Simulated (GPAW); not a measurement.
# TiAs: band structure with LDA+U

Crystal: TiAs.

```
As Ti
1.0
     3.68019    0.00000    0.00000
    -1.84009    3.18714    0.00000
     0.00000    0.00000    6.02367
As Ti
2 2
Direct
  0.33333 0.66667 0.25000
  0.66667 0.33333 0.75000
  0.00000 0.00000 0.00000
  0.00000 0.00000 0.50000
```

The cell is a database's computed one.

* Program: GPAW 26.7.0
* Task: band structure
* Functional: LDA
* Potentials or basis: the program's PAW data sets (release 1.2.1) made for this functional
* Cutoff: 600 eV
* Basis: pw
* k mesh: 6 × 6 × 3
* Occupations: fermi-dirac, width 0.05 eV
* Spin: no spin polarisation
* Hubbard terms: Ti d U = 4.5 eV
* Maxiter: 150
* Band path: GMKGALHA,LM,KH
* Band points: 60

The pressure is -3.0 GPa and the band gap along the path is none (metal or under the smearing width).

Stress tensor (GPa, compression positive):
```
-1.85  0.00  0.00
 0.00 -1.85  0.00
 0.00  0.00 -5.19
```

Levels at the corners of the path, in eV from the Fermi level:
| point | band 13 | band 14 | band 15 | band 16 | band 17 | band 18 | band 19 | band 20 | band 21 | band 22 |
| --- | --- | --- | --- | --- | --- | --- | --- | --- | --- | --- |
| Γ | -3.18 | -1.85 | -0.12 | -0.12 | -0.05 | -0.05 | 0.30 | 0.34 | 0.34 | 1.77 |
| M | -3.90 | -3.58 | -3.18 | -1.94 | -1.86 | 0.60 | 0.93 | 1.11 | 1.33 | 1.73 |
| K | -4.77 | -3.55 | -3.55 | -2.83 | -0.22 | 0.94 | 0.94 | 1.06 | 1.15 | 1.15 |
| Γ | -3.18 | -1.85 | -0.12 | -0.12 | -0.05 | -0.05 | 0.30 | 0.34 | 0.34 | 1.77 |
| A | -2.30 | -2.30 | -2.30 | -2.30 | 0.51 | 0.51 | 0.60 | 0.60 | 0.60 | 0.60 |
| L | -3.00 | -3.00 | -2.66 | -2.66 | -0.52 | -0.52 | 1.39 | 1.39 | 1.44 | 1.44 |
| H | -4.41 | -4.41 | -3.01 | -3.01 | 0.38 | 0.38 | 0.44 | 0.44 | 1.70 | 1.70 |
| A | -2.30 | -2.30 | -2.30 | -2.30 | 0.51 | 0.51 | 0.60 | 0.60 | 0.60 | 0.60 |
| L | -3.00 | -3.00 | -2.66 | -2.66 | -0.52 | -0.52 | 1.39 | 1.39 | 1.44 | 1.44 |
| M | -3.90 | -3.58 | -3.18 | -1.94 | -1.86 | 0.60 | 0.93 | 1.11 | 1.33 | 1.73 |
| K | -4.77 | -3.55 | -3.55 | -2.83 | -0.22 | 0.94 | 0.94 | 1.06 | 1.15 | 1.15 |
| H | -4.41 | -4.41 | -3.01 | -3.01 | 0.38 | 0.38 | 0.44 | 0.44 | 1.70 | 1.70 |

It took 72 s on 1 thread of AMD EPYC 7B13 (Zen 3), with other jobs on the host, peak memory 0.36 GiB.

Caveat: U without spin polarisation on a metal has little footing; the U is typed as a test and isn't derived for this compound.
